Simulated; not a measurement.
## C and its substituted relatives

These are results of an electronic-structure code, DFT PBE+D3(BJ), scalar-relativistic, plane waves, PAW, not measurements. Run with 420 eV cutoff, 18×18×12 k-mesh, Gaussian smearing of 0.10 eV, no spin polarisation.

Starting point, cell and atoms relaxed:

```cif
data_structure
_symmetry_space_group_name_H-M 'P6/mmm'
_symmetry_Int_Tables_number 191
_cell_length_a 2.4647
_cell_length_b 2.4647
_cell_length_c 3.5674
_cell_angle_alpha 90.000
_cell_angle_beta 90.000
_cell_angle_gamma 120.000
_cell_volume 18.77
loop_
_atom_site_label
_atom_site_type_symbol
_atom_site_symmetry_multiplicity
_atom_site_Wyckoff_symbol
_atom_site_fract_x
_atom_site_fract_y
_atom_site_fract_z
_atom_site_occupancy
C1 C 2 c 0.33333 0.66667 0.00000 1
```

Each substitution replaces an element on all its sites; cell and atoms are then relaxed within the symmetry of the start. The crystals needn't be the stable forms of their compositions. Mesh and smearing follow each crystal's size and gap, and all runs are without spin polarisation.

Energies of formation count from the elements' standard states in the same functional (gases as molecules, bromine and mercury as crystals, carbon as graphite, phosphorus as black phosphorus), at zero temperature and without zero-point motion.

Spin-orbit coupling is left out, which matters for the bands and energies of heavy elements.

(1) Rank these by volume per atom, smallest first.
A. Sn (C→Sn)
B. Pb (C→Pb)
C. B (C→B)
D. Ge (C→Ge)
E. Si (C→Si)
F. C (the start)

(2) Rank them by formation energy in this structure, most negative first.
A. Sn (C→Sn)
B. Ge (C→Ge)
C. B (C→B)
D. Si (C→Si)
E. Pb (C→Pb)
F. C (the start)

Results:

(1) C (7.43 Å³), F (9.38 Å³), E (18.87 Å³), D (22.78 Å³), A (34.22 Å³), B (39.87 Å³).

(2) F (0.008 eV/atom), A (0.160 eV/atom), B (0.284 eV/atom), D (0.372 eV/atom), E (0.400 eV/atom), C (0.752 eV/atom).

Cost: 6 of the runs behind this (PBE+D3(BJ) cell relaxation; inputs of 2 atoms) took 1.6 to 66 s of wall time each (median 23 s), on 1 to 4 threads of AMD EPYC 7B13 (Zen 3) or Arm Neoverse V2. Launch command of the longest: `dft run input.yaml --threads 1 --pin off --max-ram 2560MiB --backend cpu --events-out ev --progress --plain --runs-dir out`. The hosts were shared, and the program was a development build.
